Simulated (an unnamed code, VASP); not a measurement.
## Cross-check of V between VASP and the unnamed code

One calculation is typed for both programs; each brings its own data sets. How far apart do they land? The two relaxations start from unlike cells of this crystal (the structure described is the unnamed code's start), so only their ends are compared.

Calculated with the unnamed code; plane waves, with VASP 6.6.1 beside it; r2SCAN with rVV10.

### 1. Set-up

Symmetry: Im-3m, No. 229, cubic system. Conventional cell: a = 3.029 Å, b = 3.029 Å, c = 3.029 Å, α = 90.00°, β = 90.00°, γ = 90.00°. Nearest to V lie 8 V at 2.62 Å.

### 2. The unnamed code: relaxation of cell and atoms, r2SCAN with rVV10

The unnamed code runs on its default PAW (the set named soft_2) files.

The relaxed volume is the usual yardstick between codes: in a stiff, nearly cubic crystal its relative difference is about their pressure difference at one cell divided by the bulk modulus.

The input, input.yaml:

```yaml
crystal:
  lattice:
    - [-1.51435, 1.51435, 1.51435]
    - [1.51435, -1.51435, 1.51435]
    - [1.51435, 1.51435, -1.51435]
  atoms:
    - { symbol: V, position: [0.0, 0.0, 0.0] }
kpoints:
  mp_grid: { grid: [18, 18, 18] }
hamiltonian:
  xc: r2scan
  dispersion: rvv10
scf:
  occupations: { method: gaussian, width: 0.1 }
output:
  forces: true
  stress: true
  eigenvalues: true
basis:
  ecutwfc: 520.0
relax:
  adjacent_minimum: "off"
  f_tol: 0.01
  max_steps: 50
  cell: { stress_tol: 0.05 }
```

Run with:

```bash
$ dft run input.yaml --threads 4 --pin off --max-ram 16384MiB --backend cpu --events-out ev --progress --plain --runs-dir out
```

Numbers of over 12 decimals in the logs are rounded to 6 here.

Log:

```text
The last accepted step is kept in <dir> (removed where the run ends without a failure and the disk answers)
Engine: dft, aarch64-unknown-linux-gnu
Pseudopotentials: kind: paw
Pseudopotential: V, paw, valence charge 13, recommended cutoff 500 eV (meta_gga), V.paw
Functional definition: r2SCAN+rVV10
  parameter k0 = 0.174
  parameter k1 = 0.065
  parameter a1 = 4.9479
  exchange = r2scan_x(k0 = k0, k1 = k1, a1 = a1)
  correlation = r2scan_c + rvv10(11.95, 0.0093)
Crystal: 1 atoms, lattice volume = 13.891 Å³
Basis set: ecut = 520 eV, 369 PW (Γ), exchange–correlation on 96×96×96 points (64 copies of the dense FFT grid, shifted against one another)
Bands: 11, of which v1, the nominal top of the filled ones, is band 7 counted from 1 (6 counted from 0)
Symmetry: 48 space group operations
Space group: Im-3m (ITA 229), of the structure as read, at distance tolerance 2.4e-5 Å
k-points: 195 of 5832
Non-local potential: V, projectors of the file, l = 0: 3, l = 1: 2, l = 2: 3, l = 3: 1
PAW form: soft (Blöchl's): semilocal exchange-correlation on the pseudo side does not see the compensation charge
rVV10 density: all electrons in the spheres
PAW frozen core: V, regenerated for the run's functional (the file was generated under x = pbe(κ = 0.804, μ = 0.219515), c = pbe(β = 0.066725))
PAW one-centre angular grid: V, 590 points (default); XC on 160 Gauss nodes
Initial density: superposition of atomic densities (neutral atoms: chi_scale 0, normalization atom), corrected by the library's trained network
Initial wavefunctions: pseudopotential atomic-orbital guess
Functional: x = r2scan, c = r2scan + rvv10(b = 11.95, C = 0.0093); τ floored in thin density (d = 2e-4 eV/Å³)
SCF iter   1: F=—  HF=-2916.290286 eV  |F-HF|=—  |Δ(HF+E_count)|=         —  Δρ=2.14e-2  dr2=5.09e-2  dr2_τ=1.58e-2  ethr=1.77e-3  ⟨swp⟩=4.4  Hψ=10835  notcnv=0
preconditioner: auto → none  [metal: Δε(μ)=0.008 eV  Ē_g=6.970 eV  σ=0.100 eV  W_gap=0.04  n_scr=0 (ndim 8)  ℏωp=22.3 eV  f_vac=0.000  D(μ)=1.85/eV (n_scr^D=18)]
SCF iter   2: F=—  HF=-2916.309676 eV  |F-HF|=—  |Δ(HF+E_count)|=   1.94e-2  Δρ=1.07e-2  dr2=1.17e-2  dr2_τ=9.13e-4  ethr=3.91e-4  ⟨swp⟩=2.9  Hψ=5648  notcnv=0  defer=47
SCF iter   3: F=—  HF=-2916.306477 eV  |F-HF|=—  |Δ(HF+E_count)|=   3.20e-3  Δρ=2.24e-3  dr2=2.65e-4  dr2_τ=5.63e-5  ethr=9.00e-5  ⟨swp⟩=2.8  Hψ=4003  notcnv=0  defer=47
SCF iter   4: F=—  HF=-2916.306895 eV  |F-HF|=—  |Δ(HF+E_count)|=   4.18e-4  Δρ=4.07e-4  dr2=9.44e-6  dr2_τ=1.44e-6  ethr=2.04e-6  ⟨swp⟩=2.7  Hψ=3295  notcnv=0  defer=47
SCF iter   5: F=—  HF=-2916.306919 eV  |F-HF|=—  |Δ(HF+E_count)|=   2.42e-5  Δρ=9.15e-5  dr2=4.20e-7  dr2_τ=4.06e-8  ethr=7.26e-8  ⟨swp⟩=3.0  Hψ=3392  notcnv=0  defer=47
SCF iter   6: F=-2916.306920 eV  HF=-2916.306920 eV  |F-HF|=1.90e-9  |Δ(HF+E_count)|=   7.26e-7  Δρ=9.50e-6  dr2=7.45e-9  dr2_τ=4.25e-10  ethr=7.69e-10  ⟨swp⟩=5.5  Hψ=9398  notcnv=0
SCF 1 converged in 6 iterations: F = -2916.306920 eV  dr2 = 7.45e-9
  greatest PAW one-centre occupation: 0.999 electrons in one spin orbital (limit 2), on the V atom at site 0 (counted from 0), in its partial waves of l = 0
relax step   1: F+E_penalty+E_count = -2916.30692020 eV  Δ(F+E_penalty+E_count) = +0.000e0 eV  max|allowed force component| = 0.000e0 eV/Å  Δτ_max = 0.0000 Å  P = -9.652 GPa  Ω = 13.891 Å³  (6 SCF iters, dr2 threshold 1.00e-7 eV, accepted)
[...]
relax step   2: F+E_penalty+E_count = -2916.32935960 eV  Δ(F+E_penalty+E_count) = -2.244e-2 eV  max|allowed force component| = 0.000e0 eV/Å  Δτ_max = 0.0000 Å  P = +2.243 GPa  Ω = 13.008 Å³  energy of the carried Pulay correction = +2.219e-4 eV  (6 SCF iters, dr2 threshold 1.00e-7 eV, accepted)
[...]
relax step   3: F+E_penalty+E_count = -2916.33032325 eV  Δ(F+E_penalty+E_count) = -9.637e-4 eV  max|allowed force component| = 0.000e0 eV/Å  Δτ_max = 0.0000 Å  P = -0.180 GPa  Ω = 13.166 Å³  energy of the carried Pulay correction = +1.812e-4 eV  (6 SCF iters, dr2 threshold 1.00e-7 eV, accepted)
[...]
relax step   4: F+E_penalty+E_count = -2916.33033305 eV  Δ(F+E_penalty+E_count) = -9.796e-6 eV  max|allowed force component| = 0.000e0 eV/Å  Δτ_max = 0.0000 Å  P = -0.001 GPa  Ω = 13.154 Å³  energy of the carried Pulay correction = +1.842e-4 eV  (3 SCF iters, dr2 threshold 8.06e-8 eV, accepted)
[...]
relax step   5: F+E_penalty+E_count = -2916.33017357 eV  Δ(F+E_penalty+E_count) = +1.595e-4 eV  max|allowed force component| = 0.000e0 eV/Å  Δτ_max = 0.0000 Å  P = -0.012 GPa  Ω = 13.154 Å³  stress off target by 1.21e-2 GPa  SCF on the basis re-selected at this cell (its energy is not comparable with the rows above)  (7 SCF iters)
basis re-selected at this cell: Δ(F+E_penalty+E_count) = +1.595e-4 eV, ΔP = -0.011 GPa vs the last step (what re-selecting the basis moved, of the pressure what is left beyond the Pulay correction that the steps carried, after the strain that the cell walked since its last selection, with what the two solves' SCF thresholds leave and, on support functions, any second-order correction that the steps lacked; it is no measure of the basis error at this ecutwfc). This SCF's stress stands 1.21e-2 GPa from its target on what of the cell is left free (relax.cell.stress_tol is 5.00e-2 GPa) and its largest allowed force component is 0.00e0 eV/Å (relax.f_tol is 1.00e-2 eV/Å): [rest of the remark cut]
SCF converged after 7 iterations
Free energy (F): -2916.330174 eV
Harris-Foulkes:  -2916.330174 eV  (|F-HF|=1.82e-12)
Internal energy: -2916.322064 eV  (E = F + TS)
E sigma→0 (E₀):  -2916.326119 eV
Entropy (-TS):   -0.008110 eV (-8.110 meV/atom)
Fermi energy:    16.914699 eV
--- Per-component energies (eV) ---
  E_band       = -153.818290
  E_kinetic    = 336.982045
  E_local      = -873.714223  (includes V_loc(G=0)·N_el)
  E_nonlocal   = -45.790584
  E_hartree    = 402.742771
  E_xc         = -126.188417
  E_vxc        = -184.580801  (∫ρ·V_xc dr)
  E_paw        = -1121.213748  (= ΣΔE_a)
  E_vpaw       = -204.581643  (= ΣTr[D̂ρ^β])
  E_aug_tail   = 0.000091  (compensation charges beyond the density's cutoff)
  E_vtau       = 12.381225  (kinetic-family band-sum trace: ∫τ·v_τ [+ j·A + Jᵃ·Aᵃ] dr)
  E_ewald      = -1488.874219
  E_core_change = -0.265781  (= ΣΔE_core)
  E_smearing   = -0.008110  (= −TS)
  E_closure    = -0.000000  (closes the sum)
  Σ components = -2916.330174   (vs F -2916.330174, Δ=0.00e0)
--- Forces (eV/Å), atoms counted from 1 ---
  atom   1  V     -0.00000000     0.00000000     0.00000000
  max |Σ_I F_I| component: 1.31e-31 eV/Å
--- Stress (GPa, compression-positive) ---
       -0.012104      -0.000000      -0.000000
        0.000000      -0.012104      -0.000000
       -0.000000       0.000000      -0.012104
  P = ⅓ Tr σ = -0.0121 GPa (-0.121 kbar)
--- Band table (eV; the first three rows and the last of 195) ---
  k-point 0: bands = [... 3 lower, -21.4649, 9.7894, 17.4021, 17.4021, 17.4021, 19.6444, 19.6444, 38.4399]
  k-point 1: bands = [... 3 lower, -21.4652, 9.9232, 17.3435, 17.3889, 17.4971, 19.5753, 19.6479, 38.1938]
  k-point 2: bands = [... 3 lower, -21.4659, 10.3134, 17.1783, 17.3309, 17.7761, 19.4147, 19.6605, 37.4759]
  k-point 194: bands = [... 3 lower, -22.1461, 13.6861, 13.6861, 20.9173, 20.9173, 20.9173, 27.8130, 27.8130]
--- Relaxed structure (4 steps of the walk, 4 accepted, 1 SCFs on fresh bases) ---
  F+E_penalty+E_count = -2916.33017357 eV   max|allowed force component| = 0.000e0 eV/Å   (the final SCF, on the basis selected at the relaxed cell)
  cell:  # Å, volume = 13.1538 Å³
    - [-1.487067, 1.487067, 1.487067]
    - [1.487067, -1.487067, 1.487067]
    - [1.487067, 1.487067, -1.487067]
  atoms:
    - { symbol: V, position: [0.0, 0.0, 0.0] }
```

Run time: 6.9 s. Hardware: 4 threads of Arm Neoverse V1, shared host; peak memory 0.41 GiB.

(Part 1 of 2 ends here.)

[Lines on the potential files, build, host, timing and source positions are cut from VASP's logs without a mark.]

[Logs are printed without paths, hosts, clocks, repeated set-up lines and the standing remarks that a program may print on its own settings, such as how far it seeks lower states.]

[Hosts, paths, dates, database ids (printed as entryN), source tags and the programs' standing remarks are cut or masked in the printed files.]

[VASP runs that did not converge can be left out without a line of their own.]
